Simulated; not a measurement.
Relaxation: K2TiF6

input.yaml:

```yaml
crystal:
  lattice:
    - [5.660276, 0.0, 0.0]
    - [-2.830138, 4.901948, 0.0]
    - [0.0, 0.0, 4.611416]
  atoms:
    - { symbol: F, position: [0.156, 0.844, 0.244] }
    - { symbol: F, position: [0.156, 0.312, 0.244] }
    - { symbol: F, position: [0.688, 0.844, 0.244] }
    - { symbol: F, position: [0.844, 0.156, 0.756] }
    - { symbol: F, position: [0.312, 0.156, 0.756] }
    - { symbol: F, position: [0.844, 0.688, 0.756] }
    - { symbol: Ti, position: [0.0, 0.0, 0.0] }
    - { symbol: K, position: [0.3333, 0.6667, 0.7] }
    - { symbol: K, position: [0.6667, 0.3333, 0.3] }
  symmetry: { tolerance: 0.0003 }
kpoints:
  mp_grid: { grid: [5, 5, 6], shift: [0, 0, 0] }
magnetization:
  spin_polarized: false
scf:
  occupations: { method: fermi_dirac }
  lower_state_search: "off"
hamiltonian:
  pseudopotentials: { kind: paw }
  xc: pbe
basis:
  ecutwfc: 420
  fft_grid_basis: typed
relax:
  max_steps: 80
output:
  forces: true
  stress: true
  eigenvalues: true
  bader: true
  populations: true
  elf: true
  write_potential: true
  volumetric_format: npy
  dos:
    e_range: [-12, 8]
    de: 0.05
    projected: { site_lists: { F: [F], K: [K], Ti: [Ti] } }
  write_density: true
checkpoint:
  read: saved_state
```

Run with:

```bash
dft run input.yaml --threads 2 --pin off --max-ram 3584MiB --backend cpu --events-out ev --progress --plain --runs-dir out
```

Origin of the cell: a database entry, scaled a little.

The smearing width isn't typed, so it takes its default of 0.1 eV.

The saved state is a converged single point of the same cell.

Steps:

| step | ΔF (meV/atom) | max force component (eV/Å) | SCF iterations | step was |
| --- | --- | --- | --- | --- |
| 1 | 0.0 | 0.667 | 5 | accepted |
| 2 | -13.9 | 0.221 | 6 | accepted |
| 3 | -16.2 | 0.061 | 6 | accepted |
| 4 | -16.2 | 0.005 | 5 | accepted |
| 5 | -16.2 | 0.005 | 2 | accepted |

Step 1, with forces in eV/Å:

```xyz
9
Lattice="5.660 0.000 0.000 -2.830 4.902 0.000 0.000 0.000 4.611" Properties=species:S:1:pos:R:3:forces:R:3 pbc="T T T" step=1
F    -1.506    4.137    1.125   -0.038    0.022   -0.667
F     0.000    1.529    1.125    0.000   -0.044   -0.667
F     1.506    4.137    1.125    0.038    0.022   -0.667
F     4.336    0.765    3.486    0.038   -0.022    0.667
F     1.325    0.765    3.486   -0.038   -0.022    0.667
F     2.830    3.373    3.486    0.000    0.044    0.667
Ti    0.000    0.000    0.000    0.000    0.000    0.000
K     0.000    3.268    3.228    0.000    0.000    0.015
K     2.830    1.634    1.383    0.000    0.000   -0.015
```

Step 2, with forces in eV/Å:

```xyz
9
Lattice="5.660 0.000 0.000 -2.830 4.902 0.000 0.000 0.000 4.611" Properties=species:S:1:pos:R:3:forces:R:3 pbc="T T T" step=2
F    -1.459    4.110    1.029   -0.191    0.110    0.056
F     0.000    1.583    1.029    0.000   -0.221    0.056
F     1.459    4.110    1.029    0.191    0.110    0.056
F     4.289    0.792    3.582    0.191   -0.110   -0.056
F     1.371    0.792    3.582   -0.191   -0.110   -0.056
F     2.830    3.319    3.582    0.000    0.221   -0.056
Ti    0.000    0.000    0.000    0.000    0.000    0.000
K     0.000    3.268    3.191    0.000    0.000    0.080
K     2.830    1.634    1.420    0.000    0.000   -0.080
```

Step 3, with forces in eV/Å:

```xyz
9
Lattice="5.660 0.000 0.000 -2.830 4.902 0.000 0.000 0.000 4.611" Properties=species:S:1:pos:R:3:forces:R:3 pbc="T T T" step=3
F    -1.475    4.119    1.050   -0.053    0.030   -0.031
F     0.000    1.565    1.050    0.000   -0.061   -0.031
F     1.475    4.119    1.050    0.053    0.030   -0.031
F     4.305    0.783    3.562    0.053   -0.030    0.031
F     1.355    0.783    3.562   -0.053   -0.030    0.031
F     2.830    3.337    3.562    0.000    0.061    0.031
Ti    0.000    0.000    0.000    0.000    0.000    0.000
K     0.000    3.268    3.233    0.000    0.000    0.001
K     2.830    1.634    1.378    0.000    0.000   -0.001
```

Step 5, with forces in eV/Å:

```xyz
9
Lattice="5.660 0.000 0.000 -2.830 4.902 0.000 0.000 0.000 4.611" Properties=species:S:1:pos:R:3:forces:R:3 pbc="T T T" step=5
F    -1.477    4.121    1.050   -0.005    0.003   -0.004
F     0.000    1.562    1.050    0.000   -0.005   -0.004
F     1.477    4.121    1.050    0.005    0.003   -0.004
F     4.308    0.781    3.562    0.005   -0.003    0.004
F     1.353    0.781    3.562   -0.005   -0.003    0.004
F     2.830    3.340    3.562    0.000    0.005    0.004
Ti    0.000    0.000    0.000    0.000    0.000    0.000
K     0.000    3.268    3.233    0.000    0.000   -0.002
K     2.830    1.634    1.378    0.000    0.000    0.002
```

| Property | Result |
| --- | --- |
| Free energy lowered by | 16.2 meV/atom |
| Final pressure | 3.17 GPa |
| Relaxation steps listed | 5 |

Caveats: the SCF threshold is looser than advised for a stress; the relaxation held the start's symmetry, so the end may be a saddle point.

It ran for 49 s on 2 threads of Arm Neoverse V1, on a shared host, peak memory 0.48 GiB, from a saved density.
